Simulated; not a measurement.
# WTe2: the gap under strain

WTe2, P6_3/mmc, a = 3.500 Å, c = 13.743 Å. This isn't the usual stable structure of the compound. The program: PBE+D3(BJ), PAW, 420 eV, Γ-centred 12×12×2 mesh on 6 atoms, Gaussian smearing 0.02 eV; no spin polarisation. Series: equal strain along all axes, cell held, atoms relaxed; x is the strain in per cent. The gap is sought over the whole zone.

| x (%) | gap y (eV) |
| --- | --- |
| -4.5 | 0.341 |
| -3.0 | 0.481 |
| -1.5 | ? |
| 0.0 | 0.688 |
| 1.5 | 0.785 |
| 3.0 | 0.750 |
| 4.5 | 0.584 |

Task: Fit y = E0 + c1 x + c2 x² to the other rows, give the deformation potential for this strain, and predict the missing gap.

Result: Least squares on the rows shown. y = 0.7263 + 0.03345 x − 0.01282 x². The deformation potential is 100 c1 = 3.35 eV per unit strain of each axis, or a third of that, 1.11 eV, as the usual dE_g/d ln V. With a term in x³ added, the coefficient of x becomes 0.06231, 86 % more, which shows how far this figure hangs on the form. At x = -1.5 the fit asked for gives 0.647 eV. The run gave 0.578 eV, so the fit is 0.069 eV too high, 16 % of the span of the series, against an rms of 0.034 eV on the fitted rows. With a term in x³ added, a fit to the same known rows predicts 0.597 eV, so most of the miss is curvature that the known rows already hold. The records add, with no proof that it causes the miss: this run shares the points of its band edges only with the rows at -3.0, 0.0 %; in the others an edge lies at another point of the zone, so the fit mostly follows another valley.

Spin-orbit coupling is left out, which matters for the bands of heavy elements. Semilocal functionals give gaps under the measured ones; changes of the gap mostly carry over better.

Run times: 14 of the runs behind this (inputs of 6 atoms) took 8.8 s to 1.9 min of wall time each (median 56 s), on one thread of Intel Xeon Platinum 8259CL (Skylake/Cascade Lake) or Intel Xeon Platinum 8375C (Ice Lake). Of these: PBE+D3(BJ) single point, 8.8 s; PBE+D3(BJ) relaxation (6 runs), 68 s to 1.9 min each. This isn't a like-for-like benchmark. The hosts were shared, so the times are rough. The program was a development build.
